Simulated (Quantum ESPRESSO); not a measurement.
**Grüneisen parameters and expansion of TePb (Fm-3m)**

Wanted: mode Grüneisen parameters of TePb and a free-energy fit over volumes.

Program: Quantum ESPRESSO 7.5. Level of theory: DFT PBE+D3(BJ), scalar-relativistic, plane waves, GBRV ultrasoft pseudopotentials. Results are calculated unless marked as measured.

Experimental background.

“Correlated local dipoles in PbTe” (2017, arxiv:1709.02863) reports for PbTe, rocksalt, by single-crystal x-ray diffraction (melt-grown single-crystal fragment, about 42 um across, 125 K): lattice constant a (cubic lattice constant a at 125 K) 6.4397 ± 0.0001 Å.

“Lattice Properties of PbX (X = S, Se, Te): Experimental Studies and ab initio Calculations Including Spin-Orbit Effects” (2008, arxiv:0808.3152) quotes from earlier work for PbTe, rock salt (bulk crystal, 5 K): infrared mode (TO at Gamma) 18 cm⁻¹ [soft, strongly anharmonic mode near a ferroelectric instability].

## Step 1: The structure

The structure is cubic, space group Fm-3m (No. 225). The conventional cell has a = 6.462 Å, b = 6.462 Å, c = 6.462 Å, α = 90.00°, β = 90.00°, γ = 90.00°. Nearest to Te lie 6 Pb at 3.23 Å. Nearest to Pb lie 6 Te at 3.23 Å. Farther neighbours and most contacts between anions are not listed.

## Step 2: Probe on a coarse mesh

A cheap single point shows whether the cell is a metal or an insulator and how far it is from rest; that sets the k-mesh and the occupations of what follows.

File probe.in:

```
&control
   calculation = 'scf'
   prefix = 'x'
   outdir = './tmp'
   pseudo_dir = './pseudo'
   tprnfor = .true.
   tstress = .true.
   verbosity = 'high'
/
&system
   ibrav = 0
   nat = 2
   ntyp = 2
   ecutwfc = 40.0
   ecutrho = 240.0
   occupations = 'smearing'
   smearing = 'gaussian'
   degauss = 0.01
   vdw_corr = 'grimme-d3'
   dftd3_version = 4
   dftd3_threebody = .false.
/
&electrons
   conv_thr = 1.0d-07
   mixing_beta = 0.7
   electron_maxstep = 100
/
ATOMIC_SPECIES
 Te    127.6000  Te.upf
 Pb    207.2000  Pb.upf
CELL_PARAMETERS angstrom
     0.000000000    3.231000000    3.231000000
     3.231000000    0.000000000    3.231000000
     3.231000000    3.231000000    0.000000000
ATOMIC_POSITIONS crystal
 Te     0.500000000   0.500000000   0.500000000
 Pb     0.000000000   0.000000000   0.000000000
K_POINTS automatic
 6 6 6 0 0 0
```

Run with:

```console
$ OMP_NUM_THREADS=1 mpirun -n 8 pw.x -nk 8 -in probe.in > probe.out
```

Log:

```text
Program PWSCF v.7.5

     This program is part of the open-source Quantum ESPRESSO suite
     for quantum simulation of materials; please cite
         "P. Giannozzi et al., J. Phys.:Condens. Matter 21 395502 (2009);
         "P. Giannozzi et al., J. Phys.:Condens. Matter 29 465901 (2017);
         "P. Giannozzi et al., J. Chem. Phys. 152 154105 (2020);
     in publications or presentations arising from this work. More details at

     Message from routine setup:
     using ibrav=0 with symmetry is DISCOURAGED, use correct ibrav instead

     G-vector sticks info
     --------------------
     sticks:   dense  smooth     PW     G-vecs:    dense   smooth      PW
     Sum        1237     823    253                28571    15593    2637

     Using Slab Decomposition

     bravais-lattice index     =            0
     lattice parameter (alat)  =       8.6348  a.u.
     unit-cell volume          =     455.2369 (a.u.)^3
     number of atoms/cell      =            2
     number of atomic types    =            2
     number of electrons       =        20.00
     number of Kohn-Sham states=           14
     kinetic-energy cutoff     =      40.0000  Ry
     charge density cutoff     =     240.0000  Ry
     scf convergence threshold =      1.0E-07
     mixing beta               =       0.7000
     number of iterations used =            8  plain     mixing
     Exchange-correlation= SLA  PW   PBE  PBE
                           (   1   4   3   4   0   0   0)

     celldm(1)=   8.634771  celldm(2)=   0.000000  celldm(3)=   0.000000
     celldm(4)=   0.000000  celldm(5)=   0.000000  celldm(6)=   0.000000

     crystal axes: (cart. coord. in units of alat)
               a(1) = (   0.000000   0.707107   0.707107 )
               a(2) = (   0.707107   0.000000   0.707107 )
               a(3) = (   0.707107   0.707107   0.000000 )

     reciprocal axes: (cart. coord. in units 2 pi/alat)
               b(1) = ( -0.707107  0.707107  0.707107 )
               b(2) = (  0.707107 -0.707107  0.707107 )
               b(3) = (  0.707107  0.707107 -0.707107 )

     PseudoPot. # 1 for Te read from file:
     ./pseudo/Te.upf
     Pseudo is Ultrasoft + core correction, Zval =  6.0
     Using radial grid of  891 points,  5 beta functions with:
                l(1) =   0
                l(2) =   0
                l(3) =   1
                l(4) =   1
                l(5) =   2
     Q(r) pseudized with  6 coefficients,  rinner =    1.800   1.800   1.800
                                                       1.800   1.800

     PseudoPot. # 2 for Pb read from file:
     ./pseudo/Pb.upf
     Pseudo is Ultrasoft + core correction, Zval = 14.0
     Using radial grid of  899 points,  6 beta functions with:
                l(1) =   0
                l(2) =   0
                l(3) =   1
                l(4) =   1
                l(5) =   2
                l(6) =   2
     Q(r) pseudized with  6 coefficients,  rinner =    1.000   1.000   1.000
                                                       1.000   1.000

     atomic species   valence    mass     pseudopotential
     Te                6.00   127.60000     Te( 1.00)
     Pb               14.00   207.20000     Pb( 1.00)

     48 Sym. Ops., with inversion, found

                                    s                        frac. trans.

      isym =  1     identity

 cryst.   s( 1) = (     1          0          0      )
                  (     0          1          0      )
                  (     0          0          1      )

 cart.    s( 1) = (  1.0000000 -0.0000000  0.0000000 )
                  ( -0.0000000  1.0000000  0.0000000 )
                  ( -0.0000000  0.0000000  1.0000000 )

      isym =  2     180 deg rotation - cart. axis [0,0,1]

 cryst.   s( 2) = (     0          1         -1      )
                  (     1          0         -1      )
                  (     0          0         -1      )

 cart.    s( 2) = ( -1.0000000  0.0000000  0.0000000 )
                  (  0.0000000 -1.0000000  0.0000000 )
                  (  0.0000000 -0.0000000  1.0000000 )

      isym =  3     180 deg rotation - cart. axis [0,1,0]

 cryst.   s( 3) = (     0         -1          1      )
                  (     0         -1          0      )
                  (     1         -1          0      )

 cart.    s( 3) = ( -1.0000000 -0.0000000 -0.0000000 )
                  (  0.0000000  1.0000000 -0.0000000 )
                  (  0.0000000  0.0000000 -1.0000000 )

      isym =  4     180 deg rotation - cart. axis [1,0,0]

 cryst.   s( 4) = (    -1          0          0      )
                  (    -1          0          1      )
                  (    -1          1          0      )

 cart.    s( 4) = (  1.0000000  0.0000000 -0.0000000 )
                  ( -0.0000000 -1.0000000 -0.0000000 )
                  ( -0.0000000 -0.0000000 -1.0000000 )

      isym =  5     180 deg rotation - cart. axis [1,1,0]

 cryst.   s( 5) = (    -1          0          1      )
[...]
cart.    s( 5) = ( -0.0000000  1.0000000 -0.0000000 )
[...]
isym =  6     180 deg rotation - cart. axis [1,-1,0]

 cryst.   s( 6) = (     0         -1          0      )
[...]
cart.    s( 6) = (  0.0000000 -1.0000000 -0.0000000 )
[...]
isym =  7      90 deg rotation - cart. axis [0,0,-1]

 cryst.   s( 7) = (     0          1          0      )
[...]
cart.    s( 7) = (  0.0000000  1.0000000  0.0000000 )
[...]
isym =  8      90 deg rotation - cart. axis [0,0,1]

 cryst.   s( 8) = (     1          0         -1      )
[...]
cart.    s( 8) = ( -0.0000000 -1.0000000  0.0000000 )
[...]
isym =  9     180 deg rotation - cart. axis [1,0,1]

 cryst.   s( 9) = (    -1          1          0      )
[...]
cart.    s( 9) = (  0.0000000  0.0000000  1.0000000 )
[...]
isym = 10     180 deg rotation - cart. axis [-1,0,1]

 cryst.   s(10) = (     0          0         -1      )
[...]
cart.    s(10) = ( -0.0000000  0.0000000 -1.0000000 )
[...]
isym = 11      90 deg rotation - cart. axis [0,1,0]

 cryst.   s(11) = (     0          0          1      )
[...]
cart.    s(11) = ( -0.0000000 -0.0000000  1.0000000 )
[...]
isym = 12      90 deg rotation - cart. axis [0,-1,0]

 cryst.   s(12) = (     1         -1          0      )
[...]
cart.    s(12) = (  0.0000000 -0.0000000 -1.0000000 )
[...]
-9.2841  -9.2631  -9.2564  -9.2430  -9.2401  -3.7329   0.1883   5.5328
     5.6049   6.2708   9.6823  10.9148  11.0465  12.3547

     occupation numbers
     1.0000   1.0000   1.0000   1.0000   1.0000   1.0000   1.0000   1.0000
     1.0000   1.0000   0.0000   0.0000   0.0000   0.0000

          k =-0.2357-0.4714 0.4714 (  1942 PWs)   bands (ev):

    -9.2873  -9.2700  -9.2512  -9.2404  -9.2354  -3.0774  -0.8367   5.1399
     5.8155   6.1925   9.6533   9.9028  10.7201  13.8084

     occupation numbers
     1.0000   1.0000   1.0000   1.0000   1.0000   1.0000   1.0000   1.0000
     1.0000   1.0000   0.0000   0.0000   0.0000   0.0000

          k =-0.1179-0.3536 0.3536 (  1943 PWs)   bands (ev):

    -9.2803  -9.2734  -9.2496  -9.2405  -9.2401  -3.2620  -0.6294   4.8002
     6.4303   6.9217   8.9268   9.0908  11.4078  14.3735

     occupation numbers
     1.0000   1.0000   1.0000   1.0000   1.0000   1.0000   1.0000   1.0000
     1.0000   1.0000   0.0000   0.0000   0.0000   0.0000

          k = 0.0000-0.2357 0.2357 (  1943 PWs)   bands (ev):

[...]
occupation numbers
[...]
k = 0.4714 0.0000-0.0000 (  1948 PWs)   bands (ev):

[...]
occupation numbers
[...]
k =-0.1179-0.5893 0.5893 (  1941 PWs)   bands (ev):

[...]
occupation numbers
[...]
k =-0.0000-0.4714 0.4714 (  1935 PWs)   bands (ev):

[...]
occupation numbers
[...]
k =-0.7071 0.0000 0.0000 (  1964 PWs)   bands (ev):

    -9.3240  -9.2647  -9.2518  -9.2288  -9.2288  -2.8728   0.1590   2.9723
[...]
occupation numbers
     1.0000   1.0000   1.0000   1.0000   1.0000   1.0000   1.0000   1.0000
[...]
k =-0.2357-0.4714 0.7071 (  1938 PWs)   bands (ev):

    -9.2949  -9.2642  -9.2546  -9.2391  -9.2359  -3.2043  -0.3274   4.4456
[...]
occupation numbers
     1.0000   1.0000   1.0000   1.0000   1.0000   1.0000   1.0000   1.0000
     1.0000   1.0000   0.0000   0.0000   0.0000   0.0000

          k =-0.1179-0.3536 0.5893 (  1944 PWs)   bands (ev):

    -9.2983  -9.2666  -9.2474  -9.2451  -9.2322  -2.8247  -0.7047   4.1516
     4.2623   7.0521   8.9471  11.9843  12.2899  14.1121

     occupation numbers
     1.0000   1.0000   1.0000   1.0000   1.0000   1.0000   1.0000   1.0000
     1.0000   1.0000   0.0000   0.0000   0.0000   0.0000

          k =-0.7071 0.2357 0.0000 (  1940 PWs)   bands (ev):

    -9.3113  -9.2598  -9.2561  -9.2381  -9.2288  -2.7587  -0.3680   3.3060
     4.1269   6.2108  10.2692  11.7610  13.4452  13.5700

     occupation numbers
     1.0000   1.0000   1.0000   1.0000   1.0000   1.0000   1.0000   1.0000
     1.0000   1.0000   0.0000   0.0000   0.0000   0.0000

     the Fermi energy is     7.8324 ev

!    total energy              =    -190.77424832 Ry
     estimated scf accuracy    <          5.5E-09 Ry
     smearing contrib. (-TS)   =      -0.00000025 Ry
     internal energy E=F+TS    =    -190.77424806 Ry

     The total energy is F=E-TS. E is the sum of the following terms:
     one-electron contribution =     -45.93363328 Ry
     hartree contribution      =      35.15605974 Ry
     xc contribution           =     -77.83932309 Ry
     ewald contribution        =    -102.09821012 Ry
     DFT-D3 Dispersion         =      -0.05914132 Ry

     convergence has been achieved in   7 iterations

     negative rho (up, down):  1.601E-02 0.000E+00

     Forces acting on atoms (cartesian axes, Ry/au):

     atom    1 type  1   force =     0.00000000    0.00000000   -0.00000000
     atom    2 type  2   force =    -0.00000000   -0.00000000    0.00000000
     The non-local contrib.  to forces
     atom    1 type  1   force =     0.00000000    0.00000000   -0.00000000
     atom    2 type  2   force =     0.00000000    0.00000000   -0.00000000
     The ionic contribution  to forces
     atom    1 type  1   force =    -0.00000000    0.00000000   -0.00000000
     atom    2 type  2   force =    -0.00000000   -0.00000000   -0.00000000
     The local contribution  to forces
     atom    1 type  1   force =     0.00000000    0.00000000   -0.00000000
     atom    2 type  2   force =     0.00000000    0.00000000    0.00000000
     The core correction contribution to forces
     atom    1 type  1   force =     0.00000000   -0.00000000    0.00000000
     atom    2 type  2   force =     0.00000000    0.00000000    0.00000000
     The Hubbard contrib.    to forces
     atom    1 type  1   force =     0.00000000    0.00000000    0.00000000
     atom    2 type  2   force =     0.00000000    0.00000000    0.00000000
     The SCF correction term to forces
     atom    1 type  1   force =    -0.00000000    0.00000000    0.00000000
     atom    2 type  2   force =     0.00000000   -0.00000000   -0.00000000

     DFT-D3 dispersion contribution to forces:
     atom    1 type  1   force =     0.00000000    0.00000000    0.00000000
     atom    2 type  2   force =    -0.00000000   -0.00000000   -0.00000000

     Total force =     0.000000     Total SCF correction =     0.000000

     DFT-D3 dispersion Force =     0.000000

     Computing stress (Cartesian axis) and pressure

     negative rho (up, down):  1.601E-02 0.000E+00
          total   stress  (Ry/bohr**3)                   (kbar)     P=        0.35
   0.00000237   0.00000000   0.00000000            0.35        0.00        0.00
   0.00000000   0.00000237   0.00000000            0.00        0.35        0.00
   0.00000000   0.00000000   0.00000237            0.00        0.00        0.35

     kinetic stress (kbar)   6568.22      0.00      0.00
                                0.00   6568.22     -0.00
                                0.00     -0.00   6568.22

     local   stress (kbar)   3819.18     -0.00      0.00
                               -0.00   3819.18     -0.00
                                0.00     -0.00   3819.18

     nonloc. stress (kbar)    440.95     -0.00     -0.00
                               -0.00    440.95      0.00
                               -0.00     -0.00    440.95

     hartree stress (kbar)   3786.77      0.00     -0.00
                                0.00   3786.77      0.00
                               -0.00      0.00   3786.77

     exc-cor stress (kbar)  15472.35     -0.00      0.00
                               -0.00  15472.35      0.00
                                0.00      0.00  15472.35

     corecor stress (kbar) -19069.99     -0.00      0.00
                               -0.00 -19069.99     -0.00
                                0.00     -0.00 -19069.99

     ewald   stress (kbar) -10997.33      0.00      0.00
                                0.00 -10997.33      0.00
                                0.00      0.00 -10997.33

     hubbard stress (kbar)      0.00      0.00      0.00
                                0.00      0.00      0.00
                                0.00      0.00      0.00

     DFT-D   stress (kbar)    -19.81      0.00     -0.00
[...]
XDM     stress (kbar)      0.00      0.00      0.00
[...]
dft-nl  stress (kbar)      0.00      0.00      0.00
                                0.00      0.00      0.00
                                0.00      0.00      0.00

     TS-vdW  stress (kbar)      0.00      0.00      0.00
                                0.00      0.00      0.00
                                0.00      0.00      0.00

     MDB     stress (kbar)      0.00      0.00      0.00
                                0.00      0.00      0.00
                                0.00      0.00      0.00

     3D-RISM stress (kbar)      0.00      0.00      0.00
                                0.00      0.00      0.00
                                0.00      0.00      0.00

     Writing all to output data dir ./tmp/x.save/ :
     XML data file, charge density, pseudopotentials, collected wavefunctions

   JOB DONE.
```

Wall time 4.2 s (8 MPI ranks of Arm Neoverse N1, shared host); 32 s of CPU time.

Numbers from this step:

- volume per atom: 33.73 Å³
- pressure: 0.03500 GPa
- gap on the k-mesh: 0.7052 eV

The start is under 0.035 GPa at this level and looks like an insulator or semiconductor on this mesh.

[end of part 1 of 9]

[Logs are printed without paths, hosts, clocks, repeated set-up lines and the standing remarks that a program may print on its own settings, such as how far it seeks lower states.]

[Hosts, paths, dates, database ids (printed as entryN), source tags and the programs' standing remarks are cut or masked in the printed files.]

[A step with changed settings may run another functional than the one named; its input shows which.]

[Of the runs on displaced cells, only some may be shown.]
